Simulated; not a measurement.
# CdAu: further runs on the relaxed cell

The task here is to estimate one member of a computed series from the others.

Program: an electronic-structure code. Level of theory: DFT PBE, scalar-relativistic, plane waves, PAW. These are calculated values, not measurements.

### The system as given

Symmetry: Pm-3m, No. 221, cubic system. The conventional cell has a = 3.389 Å, b = 3.389 Å, c = 3.389 Å, α = 90.00°, β = 90.00°, γ = 90.00°. Around Cd (site symmetry m-3m) lie 8 Au at 2.93 Å. Au (site symmetry m-3m) has 8 Cd at 2.93 Å as nearest neighbours.

Coordinates:

```cif
data_structure
_symmetry_space_group_name_H-M 'Pm-3m'
_symmetry_Int_Tables_number 221
_cell_length_a 3.3886
_cell_length_b 3.3886
_cell_length_c 3.3886
_cell_angle_alpha 90.000
_cell_angle_beta 90.000
_cell_angle_gamma 90.000
_cell_volume 38.91
loop_
_atom_site_label
_atom_site_type_symbol
_atom_site_symmetry_multiplicity
_atom_site_Wyckoff_symbol
_atom_site_fract_x
_atom_site_fract_y
_atom_site_fract_z
_atom_site_occupancy
Cd1 Cd 1 b 0.50000 0.50000 0.50000 1
Au1 Au 1 a 0.00000 0.00000 0.00000 1
```

It is the result of an earlier relaxation at this level (volume 19.45 Å³/atom; gap on the mesh: none (metal)).

Set-up of the first run:

input.yaml reads:

```yaml
crystal:
  lattice:
    - [3.3885743323, 0.0, 0.0]
    - [0.0, 3.3885743323, 0.0]
    - [0.0, 0.0, 3.3885743323]
  atoms:
    - { symbol: Cd, position: [0.5, 0.5, 0.5] }
    - { symbol: Au, position: [0.0, 0.0, 0.0] }
basis:
  ecutwfc: 420
kpoints:
  mp_grid: { grid: [12, 12, 12] }
  band_path:
    path:
      - [[0.0, 0.0, 0.0], [0.0, 0.5, 0.0], [0.5, 0.5, 0.0], [0.0, 0.0, 0.0], [0.5, 0.5, 0.5], [0.0, 0.5, 0.0]]
      - [[0.5, 0.5, 0.5], [0.5, 0.5, 0.0]]
    npoints: 14
hamiltonian:
  xc: pbe
scf:
  occupations: { method: gaussian, width: 0.1 }
  n_extra_bands: 6
output:
  forces: true
  stress: true
  eigenvalues: true
  populations: true
  dos: { projected: true, de: 0.02, nscf_kmesh: { grid: [18, 18, 18] } }
  bader: true
  write_density: true
  write_potential: true
  elf: true
  volumetric_format: npy
```

Command:

```sh
> dft run input.yaml --threads 1 --pin off --max-ram 2560MiB --backend cpu --events-out ev --progress --plain --runs-dir out
```

Steps of the session up to this table: Electronic structure at the relaxed geometry; Relaxing with PBEsol; Relaxing with LDA; Relaxing with PBE+D3(BJ).

One of the session's tables, all rows but one given; the rest of the session is left out.

It belongs to the step «Relaxed cells side by side». 

```
functional  a (Å)  b (Å)  c (Å)  volume (Å³/atom)
       PBE  3.389  3.389  3.389             19.45
    PBEsol      ?      ?      ?                 ?
       LDA  3.280  3.280  3.280             17.65
PBE+D3(BJ)  3.335  3.335  3.335             18.54
```

Q: Estimate the row for PBEsol from the others.

The run gave: a (Å): 3.318; b (Å): 3.318; c (Å): 3.318; volume (Å³/atom): 18.26. In the column «a (Å)» it lies between LDA (3.280) and PBE+D3(BJ) (3.335).

Wall times with 2 atoms in the input, where recorded: PBEsol cell relaxation, 18 s; PBE single point, 20 s; LDA cell relaxation, 21 s; PBE+D3(BJ) cell relaxation, 24 s; PBE cell relaxation, 26 s; PBE single point with spin-orbit coupling, 37 s. They ran on one thread of Intel Xeon Platinum 8488C (Sapphire Rapids). The times give a sense of scale, and aren't a controlled comparison. The hosts were shared, so the times are rough. The program was a development build.
